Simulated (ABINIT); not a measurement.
Crystal: NbC (Niobocarbide).

```
Nb C
1.0
     0.00000    2.23455    2.23455
     2.23455    0.00000    2.23455
     2.23455    2.23455    0.00000
Nb C
1 1
Direct
  0.00000 0.00000 0.00000
  0.50000 0.50000 0.50000
```

Base run:

```yaml
Program: ABINIT 10.8.3 (patched build)
Functional: PBE
Potentials_or_basis: JTH PAW PBE v2.0
Cutoff: 544 eV
k_mesh: 10 × 10 × 10
Occupations: fermi-dirac, width 0.05 eV
Spin: no spin polarisation
```

Its results: band gap on the k mesh none (metal or under the smearing width); pressure 2.5 GPa.

Q: The run is repeated on the same cell with these changes: potentials or basis from JTH PAW PBE v2.0 to PseudoDojo NC SR PBE v0.5 standard; cutoff from 544 eV to 1116 eV. What comes out?

A: Band gap on the k mesh none (metal or under the smearing width); pressure 3.3 GPa.

Of two timed runs behind this (PBE band structure; inputs of 2 atoms), the shorter took 34 s of wall time and the longer 79 s, on one thread of Arm Neoverse V1. Launch command: `abinit run.abi > log 2>&1`. The hosts were shared with other jobs.
